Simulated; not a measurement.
**Al$_{3}$Cu: energy along a strain**

Al$_{3}$Cu, P4/mmm, a = 2.774 Å, c = 7.592 Å (as given, not relaxed at this level: 0.0 GPa, forces to 0.04 eV/Å). The structure is a Materials Project entry; whether it is the stable form wasn't checked. The program: r2SCAN, PAW, 500 eV, Γ-centred 18×18×6 mesh on 4 atoms, Gaussian smearing 0.15 eV; no spin polarisation. Cell vectors (Å): 2.774 0.000 0.000; 0.000 2.774 0.000; 0.000 0.000 7.592. The cell is strained by x per cent times the pattern (0 0 0 0 1 0) in the order xx yy zz yz xz xy (engineering shears), with fractional coordinates held. y is the free energy over the start, V0 = 14.603 Å³/atom. Symmetry makes y even in x.

```tsv
x (%)	y (meV/atom)
-6.00	?
-3.00	2.52
0.00	0.00
0.75	0.15
1.50	0.62
2.25	1.40
3.75	3.97
4.50	5.75
5.25	7.84
```

**Question.** Fit y = c2 x² + c4 x⁴ to the other rows, get the stiffness along the pattern, and predict the missing energy.

**Answer.** Least squares on the rows shown. y = 0.2788 x² + 0.0002174 x⁴. The clamped-ion stiffness p·C·p = 2 × 2.788 eV × 160.2 / 14.603 Å³ = 61 GPa, which is C55 in these axes (second derivative at the start, which stands under stress). At x = -6.00 the fit asked for gives 10.32 meV/atom. The run gave 10.20 meV/atom, so the fit is 0.12 meV/atom too high, a small miss on the scale of the series.

The energy rises almost purely quadratically over the whole range, so Al$_{3}$Cu resists this shear with a nearly constant stiffness of 61 GPa. The xz shear slides planes normal to c past one another along a, changing interatomic distances and bond angles at constant volume to first order. The restoring force probably comes from metallic sp bonding with some Al sp–Cu d hybridisation, though an energy curve alone cannot separate these contributions.

The positive quartic term describes a slight stiffening, but the energy divided by x² stops rising at the largest strains. The withheld point still lies above the purely quadratic part of the fit, yet below the full prediction. This suggests a negative higher-order contribution, so the quartic coefficient is better read as an effective value for the fitted range than as a well-determined anharmonic constant. Any internal relaxation allowed by the shear could only lower the stiffness. The positive curvature shows resistance to this one homogeneous distortion, not to other strains or to finite-wavelength phonons.

Run times: 9 of the runs behind this (r2SCAN single point; inputs of 4 atoms) took 21 to 49 s of wall time each (median 21 s), on 1 to 2 threads of AMD EPYC 9R45 (Zen 5) or Intel Xeon at 2.5 GHz (Skylake/Cascade Lake). Launch command of the longest: `dft run input.yaml --threads 2 --pin off --max-ram 5120MiB --backend cpu --events-out ev --progress --plain --runs-dir out`. The hosts were shared with other jobs. The program was a development build.
